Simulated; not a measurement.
Input and command of a calculation (plane waves; scalar-relativistic PAW potentials unless the input names others):

```yaml
crystal:
  lattice:
    - [1.87066334, -2.18115272, 0.0]
    - [1.87066334, 2.18115272, 0.0]
    - [0.0, 0.0, 3.91805202]
  atoms:
    - { symbol: Ti, position: [0.5, 0.5, 0.0] }
    - { symbol: Si, position: [0.0, 0.0, 0.5] }
basis:
  ecutwfc: 420
kpoints:
  mp_grid: { grid: [18, 18, 12] }
hamiltonian:
  xc: pbe
scf:
  occupations: { method: gaussian, width: 0.15 }
  lower_state_search: light
output:
  forces: true
  eigenvalues: true
  stress: true
```

```bash
dft run input.yaml --threads 1 --pin off --max-ram 2560MiB --backend cpu --events-out ev --progress --plain --runs-dir out
```

Abridged log:
```
Basis set: ecut = 420 eV, 621 PW (Γ), exchange–correlation on 40×40×54 points (8 copies of the dense FFT grid, shifted against one another)
Bands: 12, of which v1, the nominal top of the filled ones, is band 8 counted from 1 (7 counted from 0)
Symmetry: 8 space group operations
k-points: 637 of 3888
SCF iter   1: F=—  HF=-3136.457900 eV  |F-HF|=—  |Δ(HF+E_count)|=         —  Δρ=4.55e-3  dr2=7.59e-3  ethr=1.77e-3  ⟨swp⟩=5.0  Hψ=40688  notcnv=0
SCF iter   2: F=—  HF=-3136.456853 eV  |F-HF|=—  |Δ(HF+E_count)|=   1.05e-3  Δρ=2.70e-3  dr2=3.38e-3  ethr=4.74e-5  ⟨swp⟩=1.0  Hψ=12740  notcnv=0
SCF iter   3: F=—  HF=-3136.456369 eV  |F-HF|=—  |Δ(HF+E_count)|=   4.85e-4  Δρ=3.15e-4  dr2=5.38e-5  ethr=2.11e-5  ⟨swp⟩=2.1  Hψ=9078  notcnv=0
SCF iter   4: F=—  HF=-3136.456326 eV  |F-HF|=—  |Δ(HF+E_count)|=   4.29e-5  Δρ=8.03e-5  dr2=1.93e-6  ethr=3.36e-7  ⟨swp⟩=2.0  Hψ=10124  notcnv=0
SCF iter   5: F=-3136.456325 eV  HF=-3136.456325 eV  |F-HF|=4.88e-9  |Δ(HF+E_count)|=   2.91e-7  Δρ=1.81e-5  dr2=5.74e-8  ethr=1.21e-8  ⟨swp⟩=2.1  Hψ=10476  notcnv=0
SCF iter   6: F=-3136.456325 eV  HF=-3136.456325 eV  |F-HF|=1.09e-9  |Δ(HF+E_count)|=   1.81e-8  Δρ=3.50e-6  dr2=1.46e-9  ethr=3.59e-10  ⟨swp⟩=2.1  Hψ=27986  notcnv=0
the search or the solves at the SCF's close seem to have found levels that the self-consistency loop had missed (the run counts 1). By its estimate they hold under 1e-12 electrons; where the run keeps them, the occupations were computed again with them
SCF 1 converged in 6 iterations: F = -3136.456325 eV  dr2 = 1.46e-9
SCF converged after 6 iterations
Free energy (F): -3136.456325 eV
Harris-Foulkes:  -3136.456325 eV  (|F-HF|=1.09e-9)
Internal energy: -3136.442847 eV  (E = F + TS)
E sigma→0 (E₀):  -3136.449586 eV
Entropy (-TS):   -0.013479 eV (-6.739 meV/atom)
Fermi energy:    12.042516 eV
--- Forces (eV/Å), atoms counted from 1 ---
  atom   1  Ti     0.00000000     0.00000000     0.00000000
  atom   2  Si     0.00000000     0.00000000     0.00000000
--- Stress (GPa, compression-positive) ---
      -10.304092       0.000000       0.000000
        0.000000      -8.549731       0.000000
        0.000000       0.000000     -11.078950
  P = ⅓ Tr σ = -9.9776 GPa (-99.776 kbar)
```

Apart from outputs and empty bands, the input differs from a reference run on usual settings in scf.lower_state_search: not typed → "light". The reference, at the same geometry (not necessarily relaxed), gave pressure -9.98 GPa, largest force 0.000 eV/Å, no gap on the mesh. This run converged in 6 SCF iterations (reference: 6) with an energy at zero smearing within 0.01 meV/atom of the reference's, pressure -9.98 GPa, largest force 0.000 eV/Å, no gap on the mesh.

The run took 17 s on 1 thread of Arm Neoverse V1 (shared host), peak memory 0.51 GiB.